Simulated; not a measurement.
Settings and field gradients in SrAlF5

Cell: a measured structure from the Crystallography Open Database (COD), atoms as given.

Space group P2_1/c (No. 14); a = 8.9574, b = 7.4614, c = 13.4630 Å, β = 127.42°.

```csv
site,Wyckoff,site symmetry,x,y,z
Sr1,4e,1,0.7567,0.7797,0.0378
Sr5,4e,1,0.3222,0.7211,0.1392
Al9,4e,1,0.8039,0.6978,0.3132
Al13,4e,1,0.2003,0.7961,0.3354
F17,4e,1,0.9552,0.8152,0.2857
F21,4e,1,0.6144,0.7313,0.1518
F25,4e,1,0.0985,0.6644,0.1966
F29,4e,1,0.2575,0.6115,0.4373
F33,4e,1,0.4201,0.7826,0.3613
F37,4e,1,0.0139,0.3182,0.5241
F41,4e,1,0.7221,0.8912,0.3489
F45,4e,1,0.2721,0.9491,0.4573
F49,4e,1,0.1333,0.9902,0.2254
F53,4e,1,0.3489,0.4360,0.6680
```

One atom of each set is listed.

Reference run. The numbers come from a DFT calculation (PBE, plane waves and PAW, scalar-relativistic, 420 eV cutoff, Γ-centred 3×3×2 k-points, Fermi–Dirac smearing 0.02 eV).

It gives V_zz (10²¹ V/m²) F49 10.51 (η 0.17), Sr5 -2.47 (η 0.60), Al13 -1.43 (η 0.18), among others. Each of these runs changes the input as listed (caps on SCF iterations aside):

A. hamiltonian.dispersion: not typed → d4; basis.ecutwfc: not typed → 51.4 Ry; hamiltonian.xc: pbe → lda
B. scf.eigensolver.kind: not typed → davidson; basis.precision: not typed → f64

(1) Which of these changes matter for the gradients?

Results:

(1) 

```tsv
run	F49 V_zz (η)	Sr5 V_zz (η)	Al13 V_zz (η)	largest change of a gradient tensor, all atoms	note
A	10.47 (0.17)	-2.41 (0.59)	-1.42 (0.18)	0.15	converged; another functional
B	10.51 (0.17)	-2.47 (0.60)	-1.43 (0.18)	0.00	converged
```

Run A moves them most, on Sr1 (V_zz from -1.24 to -1.28).

Run A changes basis.ecutwfc, hamiltonian.xc together, so the table can't tell their shares apart.

On the reference run: The largest force is 0.4 eV/Å, so the atoms aren't at the calculated equilibrium and relaxing them would move these values. Without spin–orbit coupling (the program notes it for Sr) the gradients can shift by some per cent, and by up to a factor of two, as the program warns.

Run times: 3 timed runs behind this (inputs of 56 atoms) took 56 s to 1.7 min of wall time each, on 4 threads of Arm Neoverse V2. Launch command: `dft run input.yaml --threads 4 --pin off --max-ram 8192MiB --backend cpu --events-out ev --progress --plain --runs-dir out`. The hosts were shared, so the times are rough. The program was a development build.
